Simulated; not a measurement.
## GaP: the effect of functional

Crystal: GaP.

```
Ga P
1.0
     1.96858    1.13656    6.51544
    -1.96858    1.13656    6.51544
     0.00000   -2.27313    6.51544
Ga P
2 2
Direct
  0.56463 0.56463 0.56463
  0.43537 0.43537 0.43537
  0.94261 0.94261 0.94261
  0.05739 0.05739 0.05739
```

Measurements of this composition are mostly on another form, of space group No. 216.

The cell isn't the ideal one: volume scaled by 1.04.

Alike in all runs:

- Program: an electronic-structure code
- Task: single point
- Potentials or basis: all-electron LAPW, scalar-relativistic
- Basis error allowed: 0.002 eV/atom
- k mesh: 8 × 8 × 8
- Occupations: fermi-dirac, width 0.05 eV
- Spin: no spin polarisation

```csv
functional,cutoff,gap on the mesh (eV),pressure (GPa),largest force (eV/Å)
LDA,276 eV (chosen from the basis error),0.68,-6.9,0.03
PBEsol,275 eV (chosen from the basis error),?,?,?
r2SCAN,275 eV (chosen from the basis error),1.05,-4.9,0.04
```

**Question.** What does the run with functional PBEsol give?

**Answer.** gap on the mesh 0.71 eV; pressure -5.2 GPa; largest force 0.01 eV/Å.

A k mesh can miss the band edges.

Runs at the PBE level aren't shown here.

Wall times with 4 atoms in the input: LDA single point, 21 s; PBEsol single point, 21 s; r2SCAN single point, 24 s. They ran on 2 threads of Arm Neoverse V2. The times give a sense of scale, and aren't a controlled comparison. The hosts were shared, and the program was a development build.
